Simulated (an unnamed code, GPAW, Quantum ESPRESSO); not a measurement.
## CuNiAu: 3 runs at one level of theory

```
CELL_PARAMETERS angstrom
2.74582 0.00000 0.00000
-1.37291 2.37795 0.00000
0.00000 0.00000 6.34098
ATOMIC_POSITIONS crystal
Au 0.34711 0.67885 0.99215
Cu 0.00141 0.00579 0.35458
Ni 0.66562 0.31408 0.65481
```

The cell comes from a database or a generator and needn't be the stable form of this composition.

Atoms were shifted at random by some hundredths of an Å from the given cell, which wasn't relaxed again for these runs.

Alike in all runs: task single point; functional PBEsol; k mesh 11 × 11 × 4; occupations fermi-dirac, width 0.05 eV; collinear spin, ferromagnetic start; no spin-orbit coupling. Pressure is positive in compression and, in plane waves, holds the error of the finite cutoff.

| program and potentials | plane-wave cutoff (eV) | notes | pressure (GPa) | net moment per atom (μB) | largest force (eV/Å) |
| --- | --- | --- | --- | --- | --- |
| GPAW, PAW data sets generated for this functional | 600 | 12.67 valence electrons an atom on average; this data set often lies off other programs | -4.29 | 0.00 | 0.498 |
| Quantum ESPRESSO, GBRV 1.5 PBEsol | 762 | 16 valence electrons an atom on average | ? | ? | ? |
| unnamed code, all-electron LAPW, scalar-relativistic | - | - | -6.74 | 0.00 | 0.436 |

**Question.** Estimate from the other rows what the run with Quantum ESPRESSO, GBRV 1.5 PBEsol gave.

**Answer.** Pressure -7.00 GPa; net moment per atom 0.00 μB; largest force 0.437 eV/Å. The other rows, which needn't bracket it: pressure -6.74 to -4.29; net moment per atom 0.00; largest force 0.436 to 0.498.

Wall-clock times with 3 atoms in the input: PBEsol single point in the unnamed code, 4.5 min on 4 threads of Arm Neoverse V1. The hosts were shared with other jobs. The unnamed code was a development build. The version of Quantum ESPRESSO was 7.5.
